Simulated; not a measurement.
## Sensitivity of the gradients in LuPO4 to the input

Cell: a COD entry (the cell was measured well above room temperature), taken as it stands.

```cif
data_LuPO4
_symmetry_space_group_name_H-M 'I4_1/amd:1'
_symmetry_Int_Tables_number 141
_cell_length_a 6.7951
_cell_length_b 6.7951
_cell_length_c 5.9618
_cell_angle_alpha 90.000
_cell_angle_beta 90.000
_cell_angle_gamma 90.000
loop_
_atom_site_label
_atom_site_type_symbol
_atom_site_symmetry_multiplicity
_atom_site_Wyckoff_symbol
_atom_site_fract_x
_atom_site_fract_y
_atom_site_fract_z
Lu Lu 4 a 0.0000 0.5000 0.2500
P P 4 b 0.0000 0.0000 0.5000
O O 16 h 0.0000 0.1768 0.3407
```

One atom of each set is listed; the run and its k-mesh use a cell of 12 atoms with edges of 5.65, 5.65, 5.65 Å.

Reference run. Method: Kohn–Sham DFT, PBE, plane waves and PAW, scalar-relativistic, 420 eV cutoff, Γ-centred 5×5×5 k-points, Fermi–Dirac smearing 0.02 eV.

Question: The input is changed as follows: `total_charge`: not typed → 10; `scf.max_iter`: not typed → 60. What happens to V_zz (10²¹ V/m²) and η?

Answer: 

```json
{"site": "Lu", "V_zz reference": "-2.86", "η reference": "0.00", "V_zz changed": "4.13", "η changed": "0.00"}
{"site": "P", "V_zz reference": "-0.48", "η reference": "0.00", "V_zz changed": "-0.92", "η changed": "0.00"}
{"site": "O", "V_zz reference": "8.74", "η reference": "0.26", "V_zz changed": "-10.48", "η changed": "0.71"}
```

The largest change of V_zz is on O, from 8.74 to -10.48. Where |V_zz| stays above 0.1, η moves most on O, from 0.26 to 0.71. V_zz changes sign on O (same axis), Lu (same axis). The changed cell holds a charge of +10 on a uniform background, so it isn't the neutral crystal. The gap no longer holds the Fermi energy in the changed run, so its gradients also hang on the k-mesh and the smearing. SCF iterations: 8 and 16. The changed input holds a charge that the system can't hold, so its numbers aren't properties of the crystal.

On the reference run: At this cell the PBE pressure is 7 GPa, so with PBE the cell would grow if it were relaxed. The largest force is 1.0 eV/Å, so the atoms aren't at the calculated equilibrium and relaxing them would move these values. Without spin–orbit coupling the gradients at and beside Lu can be off by some per cent, at some sites by more.

Timing: of two timed runs behind this (inputs of 12 atoms), the shorter took 21 s of wall time and the longer 34 s, on one thread of Arm Neoverse V1. Launch command: `dft run input.yaml --threads 1 --pin off --max-ram 2560MiB --backend cpu --events-out ev --progress --plain --runs-dir out`. The hosts were shared, so the times are rough. The program was a development build.
